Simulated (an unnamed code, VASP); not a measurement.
**GeSe in VASP and in the unnamed code**

```
CELL_PARAMETERS angstrom
0.00000 2.80845 2.80845
2.80845 0.00000 2.80845
2.80845 2.80845 0.00000
ATOMIC_POSITIONS crystal
Ge 0.00000 0.00000 0.00000
Se 0.50000 0.50000 0.50000
```

Measurements of this composition are mostly on another form, of space group No. 62.

Alike in both runs: task single point; functional PBE; dispersion D3(BJ); k mesh 6 × 6 × 6; occupations gaussian, width 0.1 eV; no spin polarisation.

|  | VASP | unnamed code |
| --- | --- | --- |
| version | VASP 6.6.1 | unnamed code |
| potentials or method | VASP PAW PBE potentials, release 64 (Ge_d, Se) | scalar-relativistic, plane waves, PAW |
| plane-wave cutoff (eV) | 520 | 420 |
| valence electrons in the cell | 20 | 30 |

VASP gave:

| Property | Result |
| --- | --- |
| gap on the k mesh at the Fermi level (eV) | 0.14 |
| least direct gap on the mesh (eV) | 0.14 |
| pressure (GPa) | -1.1 |

**Question.** Estimate the unnamed code's values.

**Answer.** gap on the k mesh at the Fermi level (eV): 0.14; least direct gap on the mesh (eV): 0.14; pressure (GPa): -1.2.

The two sets of potentials don't hold the same shells in valence.

A k mesh can miss the band edges.

Cost of the runs:

|  | VASP | unnamed code |
| --- | --- | --- |
| wall time | not given | 1.9 s |
| run on | 1 core | 1 thread |
| processor | AMD EPYC 7R13 (Zen 3) | Arm Neoverse N1 |
| launch command | `mpirun -np 1 vasp_std > vasp.out` | `dft run input.yaml --threads 1 --pin off --max-ram 2560MiB --backend cpu --events-out ev --progress --plain --runs-dir out` |

Each run was timed once on a shared host, so it is rough. A time includes anything else that the run computed. The unnamed code was a development build. These times show the scale of the cost.
